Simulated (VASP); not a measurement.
Crystal: MnSe.

```
Mn Se
1.0
     0.00000    2.72000    2.72000
     2.72000    0.00000    2.72000
     2.72000    2.72000    0.00000
Mn Se
1 1
Direct
  0.00000 0.00000 0.00000
  0.50000 0.50000 0.50000
```

* Program: VASP 6.6.1
* Task: relaxation of cell and atoms
* Functional: PBEsol
* Potentials or basis: VASP PAW PBE potentials, release 64 (Mn_pv, Se)
* Cutoff: 520 eV
* k mesh: 10 × 10 × 10
* Occupations: gaussian, width 0.02 eV
* Spin: no spin polarisation

At the start: pressure -22.0 GPa; volume 20.12 Å³/atom.

Task: How do energy, volume and symmetry change on relaxing?

Result: Over 8 steps the energy falls by 520.3 meV/atom and the volume is 14.55 Å³/atom (-27.7 %); space group Fm-3m (No. 225, to 0.05 Å).

Step by step:
```tsv
step	energy change (eV)	largest force (eV/Å)	pressure (GPa)	volume (Å³)
1	0.0000	0.0000	-22.04	40.25
2	-0.8807	0.0000	19.51	26.18
3	-1.0405	0.0000	-0.33	29.17
4	-1.0403	0.0000	0.69	28.97
5	-1.0403	0.0000	-0.62	29.22
6	-1.0405	0.0000	0.06	29.09
7	-1.0405	0.0000	-0.05	29.10
8	-1.0405	0.0000	0.00	29.10
```

Final structure:
```
Mn Se
1.0
     0.00000    2.44120    2.44120
     2.44120    0.00000    2.44120
     2.44120    2.44120    0.00000
Mn Se
1 1
Direct
  0.00000 0.00000 0.00000
  0.50000 0.50000 0.50000
```

Caveat: the volume moved by over 15 % at a fixed basis, so the end points are rough; the PAW data sets were made with another functional, which shifts forces and pressure a little; the volume moved by -28 % from the deposited cell, more than functionals usually miss; the run has no spin polarisation.

The PBEsol cell relaxation behind this (2 atoms in its input) took 73 s of wall time on one MPI rank of Intel Xeon 6975P-C (Granite Rapids). Launch command: `mpirun -np 1 vasp_std > vasp.out`. The host was shared with other jobs, which can slow a run.
